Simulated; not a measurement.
# AlGaN2 (P-4m2): equation of state

Aim: energy against volume of AlGaN2 in PBE, for its equilibrium volume and stiffness.

Program: an electronic-structure code. These are calculated values, not measurements. Logs are shortened: lines on timing, memory, paths and dates and some standing lists are left out, and cuts for length are marked.

## 1. The structure

The structure is tetragonal, space group P-4m2 (No. 115). The conventional cell has a = 3.141 Å, b = 3.141 Å, c = 4.424 Å, α = 90.00°, β = 90.00°, γ = 90.00°. Ga (site symmetry -4m2) is surrounded by 4 N at 1.95 Å. Al (site symmetry -4m2) is surrounded by 4 N at 1.89 Å. N (site symmetry 2mm) is surrounded by 2 Al at 1.89 Å and 2 Ga at 1.95 Å.

The cell comes from a database or a generator and needn't be the stable form of this composition.

## 2. Single point, PBE, 10.26 Å³/atom (volume scaled by 0.94)

The input, input.yaml:

```yaml
crystal:
  lattice:
    - [3.0767595261, 0.0, 0.0]
    - [0.0, 3.0767595261, 0.0]
    - [0.0, 0.0, 4.3335301932]
  atoms:
    - { symbol: Ga, position: [0.0, 0.0, 0.0] }
    - { symbol: Al, position: [0.5, 0.5, 0.5] }
    - { symbol: "N", position: [0.0, 0.5, 0.26173519] }
    - { symbol: "N", position: [0.5, 0.0, 0.73826481] }
hamiltonian:
  xc: pbe
  pseudopotentials: { kind: paw }
kpoints:
  mp_grid: { grid: [9, 9, 6] }
scf:
  occupations: { method: fermi_dirac, width: 0.05 }
output:
  forces: true
  stress: true
  eigenvalues: true
  write_density: true
  write_potential: true
  elf: true
  volumetric_format: npy
```

Potentials or basis: built-in PAW.

On the command line:

```
$ dft run input.yaml --threads 2 --pin off --max-ram 5120MiB --backend cpu --events-out ev --progress --plain --runs-dir out
```

The log of the run:

```text
Warning: RAYON_NUM_THREADS=2 ignored (pool sized by the plan → 2); use --threads N
Engine: dft, aarch64-unknown-linux-gnu
Pseudopotentials: kind: paw
Pseudopotential: Ga, paw, valence charge 13, recommended cutoff 420 eV (normal), Ga.paw
Pseudopotential: Al, paw, valence charge 3, recommended cutoff 420 eV (normal), Al.paw
Pseudopotential: N, paw, valence charge 5, recommended cutoff 420 eV (normal), N.paw
Functional definition: PBE
  parameter kappa = 0.804
  parameter beta = 0.06672455060314922
  exchange = pbe_x(kappa = kappa, mu = beta*pi^2/3)
  correlation = pbe_c(beta = beta)
Crystal: 4 atoms, lattice volume = 41.023 Å³
Basis set: ecut = 420 eV, 799 PW (Γ), exchange–correlation on 48×48×60 points (8 copies of the dense FFT grid, shifted against one another)
Bands: 17, of which v1, the nominal top of the filled ones, is band 13 counted from 1 (12 counted from 0)
Symmetry: 8 space group operations
Space group: P-4m2 (ITA 115), of the structure as read, at distance tolerance 3.4e-5 Å
k-points: 60 of 486 (time reversal used)
Non-local potential: Ga, projectors of the file, l = 0: 2, l = 1: 2, l = 2: 3, l = 3: 1
Non-local potential: Al, projectors of the file, l = 0: 2, l = 1: 2, l = 2: 1
Non-local potential: N, projectors of the file, l = 0: 2, l = 1: 2, l = 2: 1
PAW form: soft (Blöchl's): semilocal exchange-correlation on the pseudo side does not see the compensation charge
PAW one-centre angular grid: Ga, 590 points (default); XC on 64 Gauss nodes
PAW one-centre angular grid: Al, 110 points (default); XC on 64 Gauss nodes
PAW one-centre angular grid: N, 110 points (default); XC on 64 Gauss nodes
Initial density: superposition of atomic densities (neutral atoms: chi_scale 0, normalization atom), corrected by the library's trained network
Initial wavefunctions: pseudopotential atomic-orbital guess
Functional: x = pbe(κ = 0.804, μ = 0.2195149727645171), c = pbe(β = 0.06672455060314922)
SCF iter   1: F=—  HF=-5091.898786 eV  |F-HF|=—  |Δ(HF+E_count)|=         —  Δρ=1.21e-3  dr2=5.06e-4  ethr=1.77e-3  ⟨swp⟩=5.3  Hψ=5068  notcnv=0
preconditioner: auto → none  [insulator: Δε(μ)=3.291 eV  Ē_g=16.118 eV  σ=0.050 eV  W_gap=1.00  n_scr=14 (ndim 8)  ℏωp=29.6 eV  f_vac=0.000  D(μ)=0.00/eV (n_scr^D=0)  ε∞_Penn≈4.4]
SCF iter   2: F=—  HF=-5091.899140 eV  |F-HF|=—  |Δ(HF+E_count)|=   3.54e-4  Δρ=6.32e-4  dr2=5.47e-5  ethr=1.95e-6  ⟨swp⟩=2.0  Hψ=2265  notcnv=0
SCF iter   3: F=—  HF=-5091.899205 eV  |F-HF|=—  |Δ(HF+E_count)|=   6.51e-5  Δρ=2.04e-4  dr2=6.79e-6  ethr=2.10e-7  ⟨swp⟩=2.4  Hψ=1849  notcnv=0
SCF iter   4: F=—  HF=-5091.899221 eV  |F-HF|=—  |Δ(HF+E_count)|=   1.60e-5  Δρ=5.82e-5  dr2=4.83e-7  ethr=2.61e-8  ⟨swp⟩=2.0  Hψ=1800  notcnv=0
iter 5 did not close the SCF: its close was put off for the readings that it lacked (scf_convergence_deferred on its scf_iter line)
SCF iter   5: F=-5091.899222 eV  HF=-5091.899221 eV  |F-HF|=8.99e-8  |Δ(HF+E_count)|=   7.54e-7  Δρ=1.73e-5  dr2=3.87e-8  ethr=1.86e-9  ⟨swp⟩=2.0  Hψ=1800  notcnv=0
SCF iter   6: F=-5091.899222 eV  HF=-5091.899222 eV  |F-HF|=1.87e-9  |Δ(HF+E_count)|=   9.74e-8  Δρ=2.41e-6  dr2=8.68e-10  ethr=1.49e-10  ⟨swp⟩=5.0  Hψ=5658  notcnv=0
SCF 1 converged in 6 iterations: F = -5091.899222 eV  dr2 = 8.68e-10
SCF converged after 6 iterations
Free energy (F): -5091.899222 eV
Harris-Foulkes:  -5091.899222 eV  (|F-HF|=1.87e-9)
Internal energy: -5091.899222 eV  (E = F + TS)
E sigma→0 (E₀):  -5091.899222 eV
Fermi energy:    10.932326 eV
--- Per-component energies (eV) ---
  E_band       = 20.544421
  E_kinetic    = 412.201202
  E_local      = -2416.295431  (includes V_loc(G=0)·N_el)
  E_nonlocal   = 530.706764
  E_hartree    = 1099.422531
  E_xc         = -232.477506
  E_vxc        = -244.517222  (∫ρ·V_xc dr)
  E_paw        = -2715.719957  (= ΣΔE_a)
  E_vpaw       = -460.395846  (= ΣTr[D̂ρ^β])
  E_aug_tail   = 0.000113  (compensation charges beyond the density's cutoff)
  E_ewald      = -1769.736939
  E_smearing   = -0.000000  (= −TS)
  E_closure    = -0.000000  (closes the sum)
  Σ components = -5091.899222   (vs F -5091.899222, Δ=0.00e0)
--- Forces (eV/Å), atoms counted from 1 ---
  atom   1  Ga    -0.00000000     0.00000000     0.00000000
  atom   2  Al    -0.00000000     0.00000000     0.00000000
  atom   3  N      0.00000000     0.00000000     0.00885119
  atom   4  N      0.00000000     0.00000000    -0.00885119
  max |Σ_I F_I| component: 4.16e-17 eV/Å
--- Stress (GPa, compression-positive) ---
       19.392672       0.000000      -0.000000
        0.000000      19.392672       0.000000
       -0.000000       0.000000      19.177128
  P = ⅓ Tr σ = 19.3208 GPa (193.208 kbar)
--- Band table (eV; the first three rows and the last of 60) ---
  k-point 0: bands = ["-6.7139", "-5.0396", "-3.7815", "-3.7815", "-3.7327", "-3.5404", "-2.4848", "3.4996", "6.7721", "6.7721", "8.9666", "9.2433", "9.2433", "12.5362", "12.9025", "17.2419", "21.0229"]
  k-point 1: bands = ["-6.5843", "-5.0908", "-3.7838", "-3.7838", "-3.7287", "-3.5404", "-2.7544", "3.8642", "6.8998", "6.8998", "8.4228", "9.0551", "9.0551", "12.9332", "13.4723", "17.4022", "20.5417"]
  k-point 2: bands = ["-6.2301", "-5.2833", "-3.7885", "-3.7885", "-3.7125", "-3.5403", "-3.2593", "4.6936", "7.2475", "7.2475", "7.3841", "8.5904", "8.5904", "13.9318", "14.5048", "17.7666", "19.3584"]
  k-point 59: bands = ["-5.0668", "-5.0441", "-3.7805", "-3.6081", "-3.5714", "-2.2423", "-2.1934", "3.8370", "4.5429", "4.9704", "5.4597", "6.2418", "6.4451", "15.6424", "15.6587", "18.5585", "20.0361"]
```

Wall time 2.9 s (2 threads of Arm Neoverse V1, shared host); peak memory 0.35 GiB.

Results:

```
Free energy            : -5091.8992 eV
Pressure               : 19.3 GPa
Largest force          : 0.009 eV/Å
Band gap on the k mesh : 3.29 eV, direct
```

Caveat: odd divisions of the mesh miss points on the zone boundary, where band edges often lie, so the gap on the mesh can be too wide; the pressure holds a Pulay correction of +0.5 GPa for the finite cutoff.

## 3. Single point, PBE, 10.47 Å³/atom (volume scaled by 0.96)

Edit input.yaml of step 2 so:

```diff
@@ -2,5 +2,5 @@
   lattice:
-    - [3.0767595261, 0.0, 0.0]
-    - [0.0, 3.0767595261, 0.0]
-    - [0.0, 0.0, 4.3335301932]
+    - [3.0984275606, 0.0, 0.0]
+    - [0.0, 3.0984275606, 0.0]
+    - [0.0, 0.0, 4.364049017]
   atoms:
@@ -21,5 +21 @@
   eigenvalues: true
-  write_density: true
-  write_potential: true
-  elf: true
-  volumetric_format: npy
```

Potentials or basis: built-in PAW.

On the command line:

```
$ dft run input.yaml --threads 2 --pin off --max-ram 5120MiB --backend cpu --events-out ev --progress --plain --runs-dir out
```

Run time: 2.2 s. Hardware: 2 threads of Arm Neoverse V1, shared host; peak memory 0.34 GiB.

It converged, with:

```
Free energy            : -5091.9899 eV
Pressure               : 14.1 GPa
Largest force          : 0.003 eV/Å
Band gap on the k mesh : 3.14 eV, direct
```

Caveat: odd divisions of the mesh miss points on the zone boundary, where band edges often lie, so the gap on the mesh can be too wide; the pressure holds a Pulay correction of +0.5 GPa for the finite cutoff.

## 4. Single point, PBE, 10.69 Å³/atom (volume scaled by 0.98)

Edit input.yaml of step 3 so:

```diff
@@ -2,5 +2,5 @@
   lattice:
-    - [3.0984275606, 0.0, 0.0]
-    - [0.0, 3.0984275606, 0.0]
-    - [0.0, 0.0, 4.364049017]
+    - [3.1197967018, 0.0, 0.0]
+    - [0.0, 3.1197967018, 0.0]
+    - [0.0, 0.0, 4.3941468579]
   atoms:
```

On the command line:

```
$ dft run input.yaml --threads 2 --pin off --max-ram 5120MiB --backend cpu --events-out ev --progress --plain --runs-dir out
```

Wall time 2.2 s (2 threads of Arm Neoverse V1, shared host); peak memory 0.34 GiB.

It converged, with:

```yaml
Free_energy: -5092.0536 eV
Pressure: 9.3 GPa
Band_gap_on_the_k_mesh: 2.98 eV, direct
```

Caveat: odd divisions of the mesh miss points on the zone boundary, where band edges often lie, so the gap on the mesh can be too wide; the pressure holds a Pulay correction of +0.5 GPa for the finite cutoff.

## 5. Single point, PBE, 10.91 Å³/atom

Edit input.yaml of step 4 so:

```diff
@@ -2,5 +2,5 @@
   lattice:
-    - [3.1197967018, 0.0, 0.0]
-    - [0.0, 3.1197967018, 0.0]
-    - [0.0, 0.0, 4.3941468579]
+    - [3.1408770487, 0.0, 0.0]
+    - [0.0, 3.1408770487, 0.0]
+    - [0.0, 0.0, 4.42383794]
   atoms:
```

On the command line:

```
$ dft run input.yaml --threads 2 --pin off --max-ram 5120MiB --backend cpu --events-out ev --progress --plain --runs-dir out
```

Run time: 2.2 s. Hardware: 2 threads of Arm Neoverse V1, shared host; peak memory 0.35 GiB.

It converged, with:

| Quantity | Value |
| --- | --- |
| Free energy | -5092.0926 eV |
| Pressure | 5.1 GPa |
| Band gap on the k mesh | 2.84 eV, direct |

Caveat: odd divisions of the mesh miss points on the zone boundary, where band edges often lie, so the gap on the mesh can be too wide; the pressure holds a Pulay correction of +0.5 GPa for the finite cutoff.

## 6. Single point, PBE, 11.13 Å³/atom (volume scaled by 1.02)

Edit input.yaml of step 5 so:

```diff
@@ -2,5 +2,5 @@
   lattice:
-    - [3.1408770487, 0.0, 0.0]
-    - [0.0, 3.1408770487, 0.0]
-    - [0.0, 0.0, 4.42383794]
+    - [3.1616781652, 0.0, 0.0]
+    - [0.0, 3.1616781652, 0.0]
+    - [0.0, 0.0, 4.4531357338]
   atoms:
```

Potentials or basis: built-in PAW.

On the command line:

```
$ dft run input.yaml --threads 2 --pin off --max-ram 5120MiB --backend cpu --events-out ev --progress --plain --runs-dir out
```

Run time: 2.3 s. Hardware: 2 threads of Arm Neoverse V1, shared host; peak memory 0.35 GiB.

It converged, with:

```
Free energy            : -5092.1095 eV
Pressure               : 1.2 GPa
Band gap on the k mesh : 2.69 eV, direct
```

Caveat: odd divisions of the mesh miss points on the zone boundary, where band edges often lie, so the gap on the mesh can be too wide; the pressure holds a Pulay correction of +0.5 GPa for the finite cutoff.

## 7. Single point, PBE, 11.35 Å³/atom (volume scaled by 1.04)

Edit input.yaml of step 6 so:

```diff
@@ -2,5 +2,5 @@
   lattice:
-    - [3.1616781652, 0.0, 0.0]
-    - [0.0, 3.1616781652, 0.0]
-    - [0.0, 0.0, 4.4531357338]
+    - [3.1822091181, 0.0, 0.0]
+    - [0.0, 3.1822091181, 0.0]
+    - [0.0, 0.0, 4.4820530099]
   atoms:
```

On the command line:

```
$ dft run input.yaml --threads 2 --pin off --max-ram 5120MiB --backend cpu --events-out ev --progress --plain --runs-dir out
```

It took 2.3 s on 2 threads of Arm Neoverse V1, shared host; peak memory 0.35 GiB.

It converged, with:

| Item | Value |
| --- | --- |
| Free energy | -5092.1063 eV |
| Pressure | -2.3 GPa |
| Band gap on the k mesh | 2.55 eV, direct |

Caveat: odd divisions of the mesh miss points on the zone boundary, where band edges often lie, so the gap on the mesh can be too wide; the pressure holds a Pulay correction of +0.5 GPa for the finite cutoff.

## 8. Single point, PBE, 11.57 Å³/atom (volume scaled by 1.06)

Edit input.yaml of step 7 so:

```diff
@@ -2,5 +2,5 @@
   lattice:
-    - [3.1822091181, 0.0, 0.0]
-    - [0.0, 3.1822091181, 0.0]
-    - [0.0, 0.0, 4.4820530099]
+    - [3.2024785125, 0.0, 0.0]
+    - [0.0, 3.2024785125, 0.0]
+    - [0.0, 0.0, 4.5106018879]
   atoms:
@@ -21 +21,5 @@
   eigenvalues: true
+  write_density: true
+  write_potential: true
+  elf: true
+  volumetric_format: npy
```

On the command line:

```
$ dft run input.yaml --threads 2 --pin off --max-ram 5120MiB --backend cpu --events-out ev --progress --plain --runs-dir out
```

Wall time 3.1 s (2 threads of Arm Neoverse V1, shared host); peak memory 0.36 GiB.

It converged, with:

* Free energy: -5092.0850 eV
* Pressure: -5.5 GPa
* Largest force: 0.003 eV/Å
* Band gap on the k mesh: 2.42 eV, direct

Caveat: odd divisions of the mesh miss points on the zone boundary, where band edges often lie, so the gap on the mesh can be too wide; the pressure holds a Pulay correction of +0.5 GPa for the finite cutoff.

## 9. Equation of state, PBE

Potentials or basis: built-in PAW.

No new run: the results of the series are fitted here.

What came out:

| Quantity | Value |
| --- | --- |
| Equilibrium volume | 11.20 Å³/atom |
| Bulk modulus at fixed shape and positions | 183 GPa |
| Pressure derivative of the bulk modulus | 4.1 |

Energy against volume, from the lowest point:
```tsv
volume (Å³/atom)	energy (meV/atom)
10.256	52.57
10.474	29.91
10.692	13.99
10.910	4.23
11.129	0.00
11.347	0.80
11.565	6.13
```

Caveat: the cell was scaled at fixed shape and fractional positions, which overstates the stiffness of a crystal with free parameters, most of all of layers and chains.
